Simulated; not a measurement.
This script for an equation of state with a fit of SrNbNO₂, space group P4/mmm with the program, Python API holds a mistake.

Script `srnbno2.py`:
```python
# -*- coding: utf-8 -*-
"""Bulk modulus of SrNbNO2 from an E(V) curve."""

import warnings

import dft as az
import numpy as np
from pymatgen.analysis.eos import EOS

vectors0 = np.array([
    [4.083866, 0.0, 0.0],
    [0.0, 4.083866, 0.0],
    [0.0, 0.0, 4.108587],
])
sites = [
    ("Sr", [0.0, 0.0, 0.0]),
    ("Nb", [0.5, 0.5, 0.5]),
    ("N", [0.5, 0.5, 0.0]),
    ("O", [0.5, 0.0, 0.5]),
    ("O", [0.0, 0.5, 0.5]),
]


def on_lattice(cell):
    crystal = az.Crystal(lattice=az.Lattice.of(cell))
    for symbol, position in sites:
        crystal = crystal.atom(symbol, position)
    return crystal


def main():
    warnings.simplefilter("ignore", az.DeckWarning)

    # scale the volume, keep shape and fractions
    volumes, energies, pressures = [], [], []
    for scale in np.linspace(0.9, 1.1, 9):
        cell = vectors0 * scale ** (1 / 3)
        calc = on_lattice(cell).calculation()
        calc = calc.functional("lda")
        calc = calc.pseudopotentials("paw").occupations(az.OccupationsMethod.FIXED)
        calc = calc.basis(500)
        calc = calc.kpoints(4, 4, 4)
        calc = calc.stress()
        r = calc.run().report
        volumes.append(abs(np.linalg.det(cell)) / len(sites))
        energies.append(r["free_energy_ev"] / len(sites))
        pressures.append(np.trace(r["stress_gpa"]) / 3)
        print(f"V = {volumes[-1]:8.4f} A^3/atom  F = {energies[-1]:.5f} eV/atom  P = {pressures[-1]:8.3f} GPa")

    for form in ["vinet", "pourier_tarantola", "murnaghan"]:
        fit = EOS(eos_name=form).fit(volumes, energies)
        print(f"{form:18s} V0 {fit.v0:8.4f} A^3/atom  B0 {fit.b0_GPa:7.1f} GPa  B1 {fit.b1:5.2f}")


if __name__ == "__main__":
    main()
```

```console
$ python srnbno2.py
RunWarning: iter 1: σ=0 fill of 20 bands saw a band overlap (occupied 12.5848 eV > unoccupied 12.5454 eV) — on an unconverged iterate often a transient of an unconverged empty band; one that stands at the close is told there (band_overlap_at_count); if the run fails to converge, the spectrum is likely genuinely metallic at σ=0 — use a smearing of finite width or the tetrahedron method (which not every kind of run takes: see the entry of scf.occupations.method in the input reference), with at least one empty band (raise scf.n_extra_bands, or leave it out; where the count is already the smallest k-point's plane-wave count, raise basis.ecutwfc first)
RunWarning: the bands overlap at the fill by count (20 filled at each k-point of a channel): the highest filled level, 12.463877 eV at k-index 6, stands 0.0226 eV over the lowest empty one, 12.441259 eV at k-index 1, so that a fill of the lowest levels lies lower and no gap is reported. A metal, or a carrier in a host's bands, wants a smearing of finite width or the tetrahedron method (`scf.occupations.method`). A defect's level that its images broaden is meant whole, and this fill is then the right one; a shifted mesh or single k-points narrow the overlap
V =  12.3341 A^3/atom  F = -1875.59027 eV/atom  P =    7.744 GPa
V =  12.6767 A^3/atom  F = -1875.59997 eV/atom  P =    1.473 GPa
V =  13.0193 A^3/atom  F = -1875.59717 eV/atom  P =   -3.959 GPa
V =  13.3620 A^3/atom  F = -1875.58356 eV/atom  P =   -8.663 GPa
V =  13.7046 A^3/atom  F = -1875.56057 eV/atom  P =  -12.733 GPa
V =  14.0472 A^3/atom  F = -1875.52949 eV/atom  P =  -16.251 GPa
V =  14.3898 A^3/atom  F = -1875.49141 eV/atom  P =  -19.289 GPa
Traceback (most recent call last):
  File "srnbno2.py", line 56, in <module>
    main()
    ~~~~^^
  File "srnbno2.py", line 44, in main
    r = calc.run().report
        ~~~~~~~~^^
  ...
dft.NonConvergedError: did not converge after 100 iterations: dr2 = 2.32e-3 (threshold 1.00e-7), under the density mixer `msr1`, which `scf.mixing.algorithm: auto` chose by the deck's other keys (type `scf.mixing.algorithm: msr1` to keep it); at k-index 0, counted from 0 in this SCF's own list of k-points, the highest band that the last eigensolve's fill by count filled, 9.623830 eV, and the lowest that it left empty, 9.624861 eV, lay 1.031e-3 eV apart, the closest at any k-point: where those lie closer than the levels still move from one iteration to the next, and no symmetry of the run holds them equal, such a fill need not settle, and opposed starting moments at zero total moment, or else a narrow smearing, may settle it (`scf.occupations.method`, Limitations, in the input reference); raise `scf.max_iter`, which need not help a stalled SCF, or adjust the mixing (`scf.mixing`) or, under a smearing, its width (`scf.occupations.width`, in either direction: another width is another result); this SCF holds its density and magnetisation to the symmetry operations that it keeps, and cannot end on a state that breaks one of them: if the state sought breaks one, re-run with [...]
```
(Warnings from the package without file and line, shortened; library frames cut from the traceback.)

Find the fault and give the corrected script.

The correction:

```diff
--- before
+++ after
@@ -39,3 +39,3 @@
         calc = calc.functional("lda")
-        calc = calc.pseudopotentials("paw").occupations(az.OccupationsMethod.FIXED)
+        calc = calc.pseudopotentials("paw").occupations("fermi_dirac", width=0.05)
         calc = calc.basis(500)
```

After the fix:

```console
$ python srnbno2.py
V =  12.3341 A^3/atom  F = -1875.59176 eV/atom  P =    7.453 GPa
V =  12.6767 A^3/atom  F = -1875.60097 eV/atom  P =    1.303 GPa
V =  13.0193 A^3/atom  F = -1875.59790 eV/atom  P =   -4.050 GPa
V =  13.3620 A^3/atom  F = -1875.58415 eV/atom  P =   -8.703 GPa
V =  13.7046 A^3/atom  F = -1875.56112 eV/atom  P =  -12.741 GPa
V =  14.0472 A^3/atom  F = -1875.53004 eV/atom  P =  -16.239 GPa
V =  14.3898 A^3/atom  F = -1875.49200 eV/atom  P =  -19.263 GPa
V =  14.7324 A^3/atom  F = -1875.44795 eV/atom  P =  -21.872 GPa
V =  15.0750 A^3/atom  F = -1875.39872 eV/atom  P =  -24.115 GPa
vinet              V0  12.7557 A^3/atom  B0   206.8 GPa  B1  4.22
pourier_tarantola  V0  12.7560 A^3/atom  B0   206.2 GPa  B1  4.08
murnaghan          V0  12.7548 A^3/atom  B0   208.7 GPa  B1  4.67
```

Total energies depend on the potentials; only differences at equal settings carry meaning. The run is spin-unpolarised. Shape and fractional positions are held along the curve, so the bulk modulus is an upper value where they are free to relax. The gap on the mesh is very small: a semilocal functional closes or nearly closes the gap of many narrow semiconductors. Pressure is positive in compression. At these settings the cell as given stands under about -13 GPa, so it isn't at this functional's equilibrium volume. This cell is a computed structure, which may not be the phase found in nature. The whole script took 19 s on 1 thread of Arm Neoverse V2, with other jobs on the host, peak memory 0.52 GiB.
